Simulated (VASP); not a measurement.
# In2O3 (R-3c) in VASP: further runs

The runs below take In2O3 through single point, with LDA.

Everything below comes from runs of VASP 6.6.1. Logs are shortened: lines on timing, memory, paths and dates and some standing lists are left out, and cuts for length are marked.

### Step 1. The crystal as given

It takes space group R-3c (No. 167, trigonal). Conventional cell: a = 5.487 Å, b = 5.487 Å, c = 14.510 Å, α = 90.00°, β = 90.00°, γ = 120.00°. Around In (site symmetry 3) lie 6 O at 2.12 to 2.26 Å. Around O (site symmetry 2) lie 4 In at 2.12 to 2.26 Å.

### Step 2. Single point, LDA

INCAR

```
ADDGRID = False
ALGO = Normal
EDIFF = 1E-7
ENCUT = 550
ISIF = 2
ISMEAR = 0
LASPH = True
LCHARG = False
LREAL = False
LWAVE = False
NELM = 100
PREC = Accurate
SIGMA = 0.05
```

KPOINTS

```
k-points
0
Gamma
  4 4 4
```

POSCAR

```
In2O3
1.0
    2.7435000000      1.5839604635      4.8366666667
   -2.7435000000      1.5839604635      4.8366666667
    0.0000000000     -3.1679209270      4.8366666667
In O
4 6
Direct
    0.8573100000      0.8573100000      0.8573100000
    0.6426900000      0.6426900000      0.6426900000
    0.1426900000      0.1426900000      0.1426900000
    0.3573100000      0.3573100000      0.3573100000
    0.0480000000      0.7500000000      0.4520000000
    0.7500000000      0.4520000000      0.0480000000
    0.4520000000      0.0480000000      0.7500000000
    0.9520000000      0.2500000000      0.5480000000
    0.2500000000      0.5480000000      0.9520000000
    0.5480000000      0.9520000000      0.2500000000
```

Potentials or basis: VASP PAW LDA potentials, release 64 (In_d, O).

Started as:

```sh
$ cat potpaw_LDA.64/In_d/POTCAR potpaw_LDA.64/O/POTCAR > POTCAR
$ mpirun -np 1 vasp_std > vasp.out
```

OUTCAR:

```text
EDIFF = 1E-7
   ENCUT = 550
   ISIF = 2
   ISMEAR = 0
   LASPH = True
   LREAL = False
   NELM = 100
   PREC = Accurate

 Found     13 irreducible k-points:

 Following reciprocal coordinates:
            Coordinates               Weight
  0.000000  0.000000  0.000000      1.000000
  0.250000 -0.000000 -0.000000      6.000000
  0.500000 -0.000000 -0.000000      3.000000
  0.250000  0.250000 -0.000000      6.000000
  0.500000  0.250000  0.000000     12.000000
 -0.250000  0.250000  0.000000      6.000000
   k-points           NKPTS =     13   k-points in BZ     NKDIM =     13   number of bands    NBANDS=     52
   number of dos      NEDOS =    301   number of ions     NIONS =     10
   total plane-waves  NPLWV = 110592
   dimension x,y,z NGX =    48 NGY =   48 NGZ =   48
   dimension x,y,z NGXF=    96 NGYF=   96 NGZF=   96
   ions per type =               4   6
   NGX,Y,Z   is equivalent  to a cutoff of  13.80, 13.80, 13.80 a.u.
   NGXF,Y,Z  is equivalent  to a cutoff of  27.60, 27.60, 27.60 a.u.
 SYSTEM =  unknown system
   PREC   = accura    normal or accurate (medium, high low for compatibility)
   ISTART =      0    job   : 0-new  1-cont  2-samecut
   ICHARG =      2    charge: 1-file 2-atom 10-const
   ISPIN  =      1    spin polarized calculation?
   LNONCOLLINEAR =      F non collinear calculations
   LSORBIT =      F    spin-orbit coupling
   LASPH  =      T    aspherical Exc in radial PAW
   ENCUT  =  550.0 eV  40.42 Ry    6.36 a.u.  11.06 11.06 11.06*2*pi/ulx,y,z
   NELM   =    100;   NELMIN=  2; NELMDL= -5     # of ELM steps
   EDIFF  = 0.1E-06   stopping-criterion for ELM
   LREAL  =      F    real-space projection
   EDIFFG = 0.1E-05   stopping-criterion for IOM
   NSW    =      0    number of steps for IOM
   IBRION =     -1    ionic relax: 0-MD 1-quasi-New 2-CG
   NFREE  =      0    steps in history (QN), initial steepest desc. (CG)
   ISIF   =      2    stress and relaxation
   ISYM   =      2    0-nonsym 1-usesym 2-fastsym
   POTIM  = 0.5000    time-step for ionic-motion
   TEBEG  =    0.0;   TEEND  =   0.0 temperature during run
   PSTRESS=    0.0 pullay stress
   NELECT =      88.0000    total number of electrons
   NUPDOWN=      -1.0000    fix difference up-down
   EMIN   =  10.00;   EMAX   =-10.00  energy-range for DOS
   EFERMI =   0.00;   METHOD = LEGACY
   ISMEAR =     0;   SIGMA  =   0.05  broadening in eV -4-tet -1-fermi 0-gaus
   EFERMI_NEDOS =   21; number of points for ismear=-14 and -15
   IALGO  =     38    algorithm
   IMIX   =      4    mixing-type and parameters
     AMIX     =   0.40;   BMIX     =  1.00
     AMIX_MAG =   1.60;   BMIX_MAG =  1.00
  volume/ion in A,a.u.               =      12.61        85.10
  Fermi-wavevector in a.u.,A,eV,Ry     =   1.452068  2.744010 28.687886  2.108500
  Thomas-Fermi vector in A             =   2.569492
   LORBIT       =      0    0 simple, 1 ext, 2 COOP (PROOUT), +10 PAW based schemes
   GGA     = CA    functional components
   LHFCALC =     F    Hartree Fock is set to
   AEXX    =    0.0000 exact exchange contribution
   IVDW    =     0    specifies the selected vdW correction
   LEPSILON=     F    determine dielectric tensor
   LRPA    =     F    only Hartree local field effects (RPA)
 non-spin polarized calculation
 Gauss-broadening in eV      SIGMA  =   0.05
  energy-cutoff  :      550.00
  volume of cell :      126.11
 maximum number of plane-waves:      3738
 NGX is ok and might be reduce to    48
   NGX = 23   NGY = 23   NGZ = 23

 number of electron      88.0000008 magnetization

 Free energy of the ion-electron system (eV)
  ---------------------------------------------------
  ext. energy  EPLUGINS =         0.00000000
  ---------------------------------------------------
  free energy    TOTEN  =       -63.64449793 eV

  energy without entropy =      -63.64449793  energy(sigma->0) =      -63.64449793

 E-fermi :   5.5620     XC(G=0): -11.7570

 val. band max:        5.2965404930   @ k =   0.2500  -0.0000  -0.0000
 cond. band min:       6.5040656540   @ k =   0.0000   0.0000   0.0000
 fundamental gap:      1.2075251610
 Fermi energy:         5.5620131805

 k-point     1 :       0.0000    0.0000    0.0000
  band No.  band energies     occupation
      1     -12.1168      2.00000
      2     -11.1959      2.00000
      3     -11.1959      2.00000
      4     -10.9524      2.00000
      5     -10.9524      2.00000
      6     -10.8462      2.00000
[... 44 lines left out ...]
     51      14.3426      0.00000
     52      14.6059      0.00000

 k-point     2 :       0.2500   -0.0000   -0.0000
  band No.  band energies     occupation
      1     -11.9386      2.00000
      2     -11.1734      2.00000
      3     -11.1589      2.00000
      4     -11.1050      2.00000
      5     -10.9927      2.00000
      6     -10.9169      2.00000
[... 44 lines left out ...]
     51      14.6012      0.00000
     52      15.0341      0.00000

 k-point     3 :       0.5000   -0.0000   -0.0000
  band No.  band energies     occupation
      1     -11.5154      2.00000
      2     -11.5154      2.00000
      3     -11.0932      2.00000
      4     -11.0932      2.00000
      5     -11.0464      2.00000
      6     -11.0464      2.00000
[... 44 lines left out ...]
     51      14.2968      0.00000
     52      14.2968      0.00000

 k-point     4 :       0.2500    0.2500   -0.0000
  band No.  band energies     occupation
      1     -11.9040      2.00000
      2     -11.2529      2.00000
      3     -11.1122      2.00000
      4     -11.1109      2.00000
      5     -10.9741      2.00000
      6     -10.9156      2.00000
[... 44 lines left out ...]
     51      14.0799      0.00000
     52      15.2646      0.00000

 k-point     5 :       0.5000    0.2500    0.0000
  band No.  band energies     occupation
      1     -11.6318      2.00000
      2     -11.3840      2.00000
      3     -11.1826      2.00000
      4     -11.0947      2.00000
      5     -11.0494      2.00000
      6     -10.9187      2.00000
[... 44 lines left out ...]
     51      14.0057      0.00000
     52      15.0492      0.00000

 k-point     6 :      -0.2500    0.2500    0.0000
  band No.  band energies     occupation
      1     -11.6984      2.00000
      2     -11.3254      2.00000
      3     -11.2048      2.00000
      4     -11.0679      2.00000
      5     -10.9912      2.00000
      6     -10.9901      2.00000
[... 44 lines left out ...]
     51      14.5020      0.00000
     52      14.8424      0.00000

 [... further k-points ...]

------------------------ aborting loop because EDIFF is reached ----------------------------------------

  FORCE on cell =-STRESS in cart. coord.  units (eV):
  Direction    XX          YY          ZZ          XY          YZ          ZX
  --------------------------------------------------------------------------------------
  -------------------------------------------------------------------------------------
  Total       -1.8872318     -1.8872318     -2.2897518      0.0000000     -0.0000000      0.0000000
  in kB      -23.9766838    -23.9766838    -29.0905738      0.0000000     -0.0000000      0.0000000
  external PRESSURE =     -25.6813138 kB  Pullay stress =       0.0000000 kB

 VOLUME and BASIS-vectors are now :
 -----------------------------------------------------------------------------
  energy-cutoff  :      550.00
  volume of cell :      126.11
      direct lattice vectors                 reciprocal lattice vectors
     2.743500000  1.583960463  4.836666667     0.182248952  0.105221482  0.068917988
    -2.743500000  1.583960463  4.836666667    -0.182248952  0.105221482  0.068917988
     0.000000000 -3.167920927  4.836666667     0.000000000 -0.210442963  0.068917988

 POSITION                                       TOTAL-FORCE (eV/Angst)
 -----------------------------------------------------------------------------------
      0.00000      0.00000     12.43957         0.000000     -0.000000     -0.101473
      0.00000      0.00000      9.32543         0.000000      0.000000      0.101473
      0.00000      0.00000      2.07043         0.000000     -0.000000      0.101473
      0.00000      0.00000      5.18457         0.000000      0.000000     -0.101473
     -1.92594     -0.16790      6.04583        -0.086697     -0.150164      0.000000
      0.81756      1.75186      6.04583        -0.086697      0.150164      0.000000
      1.10837     -1.58396      6.04583         0.173394     -0.000000      0.000000
      1.92594      0.16790      8.46417         0.086697      0.150164      0.000000
     -0.81756     -1.75186      8.46417         0.086697     -0.150164      0.000000
     -1.10837      1.58396      8.46417        -0.173394      0.000000      0.000000
 -----------------------------------------------------------------------------------
    total drift:                                0.000000     -0.000000      0.000000

  FREE ENERGIE OF THE ION-ELECTRON SYSTEM (eV)
  ---------------------------------------------------
  free  energy   TOTEN  =       -63.6444979323 eV

  energy  without entropy=      -63.6444979323  energy(sigma->0) =      -63.64449793
```

stdout:

```text
POSCAR found type information on POSCAR InO
 POSCAR found :  2 types and      10 ions
 scaLAPACK will be used
 LDA part: xc-table for (Slater(with rela. corr.)+CA(PZ))
 , standard interpolation
 POSCAR, INCAR and KPOINTS ok, starting setup
 FFT: planning ... GRIDC
 FFT: planning ... GRID_SOFT
 FFT: planning ... GRID
 WAVECAR not read
 entering main loop
```

It took 1.8 min on 1 thread of Intel Xeon Platinum 8559C (Emerald Rapids), shared host; peak memory 0.28 GiB.

These settings aren't checked as converged: the numbers below hold their error.

Results:

| Property | Result |
| --- | --- |
| Free energy | -63.6445 eV |
| Pressure | -2.6 GPa |
| Largest force | 0.173 eV/Å |
| Band gap on the k mesh | 1.21 eV, indirect (least direct gap 1.25 eV) |

Caveat: spin-orbit coupling is left out, which moves the levels of the heavy elements.

### Step 3. Single point, LDA

INCAR, as its differences from that of step 2:

```diff
@@ -3,3 +3,3 @@
 EDIFF = 1E-7
-ENCUT = 550
+ENCUT = 300
 ISIF = 2
```

KPOINTS

```
k-points
0
Gamma
  6 6 6
```

POSCAR is that of step 2.

Potentials or basis: VASP PAW LDA potentials, release 64 (In_d, O).

Started as:

```sh
$ cat potpaw_LDA.64/In_d/POTCAR potpaw_LDA.64/O/POTCAR > POTCAR
$ mpirun -np 1 vasp_std > vasp.out
```

OUTCAR:

```text
EDIFF = 1E-7
   ENCUT = 300
   ISIF = 2
   ISMEAR = 0
   LASPH = True
   LREAL = False
   NELM = 100
   PREC = Accurate

 Found     32 irreducible k-points:

 Following reciprocal coordinates:
            Coordinates               Weight
  0.000000  0.000000  0.000000      1.000000
  0.166667 -0.000000  0.000000      6.000000
  0.333333 -0.000000  0.000000      6.000000
  0.500000 -0.000000  0.000000      3.000000
  0.166667  0.166667  0.000000      6.000000
  0.333333  0.166667 -0.000000     12.000000
   k-points           NKPTS =     32   k-points in BZ     NKDIM =     32   number of bands    NBANDS=     52
   number of dos      NEDOS =    301   number of ions     NIONS =     10
   total plane-waves  NPLWV =  46656
   dimension x,y,z NGX =    36 NGY =   36 NGZ =   36
   dimension x,y,z NGXF=    72 NGYF=   72 NGZF=   72
   ions per type =               4   6
   NGX,Y,Z   is equivalent  to a cutoff of  10.35, 10.35, 10.35 a.u.
   NGXF,Y,Z  is equivalent  to a cutoff of  20.70, 20.70, 20.70 a.u.
 SYSTEM =  unknown system
   PREC   = accura    normal or accurate (medium, high low for compatibility)
   ISTART =      0    job   : 0-new  1-cont  2-samecut
   ICHARG =      2    charge: 1-file 2-atom 10-const
   ISPIN  =      1    spin polarized calculation?
   LNONCOLLINEAR =      F non collinear calculations
   LSORBIT =      F    spin-orbit coupling
   LASPH  =      T    aspherical Exc in radial PAW
   ENCUT  =  300.0 eV  22.05 Ry    4.70 a.u.   8.17  8.17  8.17*2*pi/ulx,y,z
   NELM   =    100;   NELMIN=  2; NELMDL= -5     # of ELM steps
   EDIFF  = 0.1E-06   stopping-criterion for ELM
   LREAL  =      F    real-space projection
   EDIFFG = 0.1E-05   stopping-criterion for IOM
   NSW    =      0    number of steps for IOM
   IBRION =     -1    ionic relax: 0-MD 1-quasi-New 2-CG
   NFREE  =      0    steps in history (QN), initial steepest desc. (CG)
   ISIF   =      2    stress and relaxation
   ISYM   =      2    0-nonsym 1-usesym 2-fastsym
   POTIM  = 0.5000    time-step for ionic-motion
   TEBEG  =    0.0;   TEEND  =   0.0 temperature during run
   PSTRESS=    0.0 pullay stress
   NELECT =      88.0000    total number of electrons
   NUPDOWN=      -1.0000    fix difference up-down
   EMIN   =  10.00;   EMAX   =-10.00  energy-range for DOS
   EFERMI =   0.00;   METHOD = LEGACY
   ISMEAR =     0;   SIGMA  =   0.05  broadening in eV -4-tet -1-fermi 0-gaus
   EFERMI_NEDOS =   21; number of points for ismear=-14 and -15
   IALGO  =     38    algorithm
   IMIX   =      4    mixing-type and parameters
     AMIX     =   0.40;   BMIX     =  1.00
     AMIX_MAG =   1.60;   BMIX_MAG =  1.00
  volume/ion in A,a.u.               =      12.61        85.10
  Fermi-wavevector in a.u.,A,eV,Ry     =   1.452068  2.744010 28.687886  2.108500
  Thomas-Fermi vector in A             =   2.569492
   LORBIT       =      0    0 simple, 1 ext, 2 COOP (PROOUT), +10 PAW based schemes
   GGA     = CA    functional components
   LHFCALC =     F    Hartree Fock is set to
   AEXX    =    0.0000 exact exchange contribution
   IVDW    =     0    specifies the selected vdW correction
   LEPSILON=     F    determine dielectric tensor
   LRPA    =     F    only Hartree local field effects (RPA)
 non-spin polarized calculation
 Gauss-broadening in eV      SIGMA  =   0.05
  energy-cutoff  :      300.00
  volume of cell :      126.11
 maximum number of plane-waves:      1514
 NGX is ok and might be reduce to    36
   NGX = 17   NGY = 17   NGZ = 17

 number of electron      87.9999980 magnetization

 Free energy of the ion-electron system (eV)
  ---------------------------------------------------
  ext. energy  EPLUGINS =         0.00000000
  ---------------------------------------------------
  free energy    TOTEN  =       -64.48024974 eV

  energy without entropy =      -64.48024974  energy(sigma->0) =      -64.48024974

 E-fermi :   5.5371     XC(G=0): -11.7572

 val. band max:        5.2516864796   @ k =  -0.1667   0.1667   0.0000
 cond. band min:       6.4217933939   @ k =   0.0000   0.0000   0.0000
 fundamental gap:      1.1701069142
 Fermi energy:         5.5370982673

 k-point     1 :       0.0000    0.0000    0.0000
  band No.  band energies     occupation
      1     -12.2587      2.00000
      2     -11.3421      2.00000
      3     -11.3421      2.00000
      4     -11.1093      2.00000
      5     -11.1093      2.00000
      6     -11.0121      2.00000
[... 44 lines left out ...]
     51      14.3415      0.00000
     52      14.6544      0.00000

 k-point     2 :       0.1667   -0.0000    0.0000
  band No.  band energies     occupation
      1     -12.1775      2.00000
      2     -11.3297      2.00000
      3     -11.3252      2.00000
      4     -11.1772      2.00000
      5     -11.1263      2.00000
      6     -11.0427      2.00000
[... 44 lines left out ...]
     51      14.7065      0.00000
     52      14.7931      0.00000

 k-point     3 :       0.3333   -0.0000    0.0000
  band No.  band energies     occupation
      1     -11.9598      2.00000
      2     -11.3821      2.00000
      3     -11.2929      2.00000
      4     -11.2803      2.00000
      5     -11.1750      2.00000
      6     -11.1156      2.00000
[... 44 lines left out ...]
     51      14.4912      0.00000
     52      15.3352      0.00000

 k-point     4 :       0.5000   -0.0000    0.0000
  band No.  band energies     occupation
      1     -11.6648      2.00000
      2     -11.6648      2.00000
      3     -11.2467      2.00000
      4     -11.2467      2.00000
      5     -11.1977      2.00000
      6     -11.1977      2.00000
[... 44 lines left out ...]
     51      14.3230      0.00000
     52      14.3230      0.00000

 k-point     5 :       0.1667    0.1667    0.0000
  band No.  band energies     occupation
      1     -12.1575      2.00000
      2     -11.3579      2.00000
      3     -11.2975      2.00000
      4     -11.1965      2.00000
      5     -11.0971      2.00000
      6     -11.0756      2.00000
[... 44 lines left out ...]
     51      14.3125      0.00000
     52      15.0674      0.00000

 k-point     6 :       0.3333    0.1667   -0.0000
  band No.  band energies     occupation
      1     -11.9976      2.00000
      2     -11.3900      2.00000
      3     -11.2815      2.00000
      4     -11.2571      2.00000
      5     -11.1763      2.00000
      6     -11.0837      2.00000
[... 44 lines left out ...]
     51      14.2387      0.00000
     52      15.3360      0.00000

 [... further k-points ...]

------------------------ aborting loop because EDIFF is reached ----------------------------------------

  FORCE on cell =-STRESS in cart. coord.  units (eV):
  Direction    XX          YY          ZZ          XY          YZ          ZX
  --------------------------------------------------------------------------------------
  -------------------------------------------------------------------------------------
  Total      -30.0371842    -30.0371842    -30.5661011      0.0000000     -0.0000000      0.0000000
  in kB     -381.6129375   -381.6129375   -388.3326596      0.0000000     -0.0000000      0.0000000
  external PRESSURE =    -383.8528449 kB  Pullay stress =       0.0000000 kB

 VOLUME and BASIS-vectors are now :
 -----------------------------------------------------------------------------
  energy-cutoff  :      300.00
  volume of cell :      126.11
      direct lattice vectors                 reciprocal lattice vectors
     2.743500000  1.583960463  4.836666667     0.182248952  0.105221482  0.068917988
    -2.743500000  1.583960463  4.836666667    -0.182248952  0.105221482  0.068917988
     0.000000000 -3.167920927  4.836666667     0.000000000 -0.210442963  0.068917988

 POSITION                                       TOTAL-FORCE (eV/Angst)
 -----------------------------------------------------------------------------------
      0.00000      0.00000     12.43957         0.000000     -0.000000     -0.078884
      0.00000      0.00000      9.32543         0.000000      0.000000      0.078884
      0.00000      0.00000      2.07043         0.000000      0.000000      0.078884
      0.00000      0.00000      5.18457         0.000000     -0.000000     -0.078884
     -1.92594     -0.16790      6.04583        -0.049706     -0.086093     -0.000000
      0.81756      1.75186      6.04583        -0.049706      0.086093     -0.000000
      1.10837     -1.58396      6.04583         0.099412      0.000000     -0.000000
      1.92594      0.16790      8.46417         0.049706      0.086093     -0.000000
     -0.81756     -1.75186      8.46417         0.049706     -0.086093     -0.000000
     -1.10837      1.58396      8.46417        -0.099412      0.000000     -0.000000
 -----------------------------------------------------------------------------------
    total drift:                                0.000000     -0.000000      0.000000

  FREE ENERGIE OF THE ION-ELECTRON SYSTEM (eV)
  ---------------------------------------------------
  free  energy   TOTEN  =       -64.4802497366 eV

  energy  without entropy=      -64.4802497366  energy(sigma->0) =      -64.48024974
```

Run time: 94 s. Hardware: 1 thread of Intel Xeon Platinum 8559C (Emerald Rapids), shared host; peak memory 0.2 GiB.

The run converged, but a check on its numbers failed (symmetry, net force, bounds or a known fault of this set-up), so they aren't taken as properties of the crystal.

Caveat: the cutoff lies under the usual one of these potentials, so the numbers hold a large basis-set error; the pressure on the cell as given is tens of GPa; spin-orbit coupling is left out, which moves the levels of the heavy elements.

(Continued in part 2 of 2.)
